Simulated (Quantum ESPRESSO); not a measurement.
## Sn2Ir under changes of volume

One of the cells (21.217 Å³/atom); the others are scaled copies at fixed shape and fractional positions:

```
Ir Sn
1.0
     0.00000    3.16900    3.16900
     3.16900    0.00000    3.16900
     3.16900    3.16900    0.00000
Ir Sn
1 2
Direct
  0.00000 0.00000 0.00000
  0.75000 0.75000 0.75000
  0.25000 0.25000 0.25000
```

```yaml
Program: Quantum ESPRESSO 7.5
Functional: PBE
Potentials_or_basis: SSSP 1.3 efficiency PBE
Cutoff: 816 eV
Density_cutoff: 6531 eV
k_mesh: 7 × 7 × 7
Occupations: fermi-dirac, width 0.05 eV
Spin: no spin polarisation
```

```tsv
volume (Å³/atom)	energy over the lowest point (meV/atom)	pressure (GPa)
19.944	?	?
20.368	59.78	11.7
20.792	33.03	8.2
21.217	14.93	5.3
21.641	4.26	2.7
22.065	0.00	0.4
22.490	1.17	-1.5
```

What does the run at 19.944 Å³/atom give?

Energy over the lowest point 96.29 meV/atom; pressure 15.6 GPa.

Worked out: A Birch-Murnaghan fit of order 3 (a polynomial in V^(-2/3)) to the other rows has its minimum at 22.18 Å³/atom with B0 = V·E''(V) = 103 GPa and B' = 7.3. It gives 96.57 meV/atom at 19.944 Å³/atom, against the run's 96.29, and -dE/dV = 16.0 GPa, against 15.6.

Energies are extrapolated to zero smearing.

Timing: 7 timed runs behind this (PBE single point; inputs of 3 atoms) needed 64 to 75 s of wall time each (median 68 s), on one thread of Arm Neoverse V1. Launch command: `OMP_NUM_THREADS=1 pw.x -in pw.in > pw.out`. The hosts were shared with other jobs, which can slow a run.
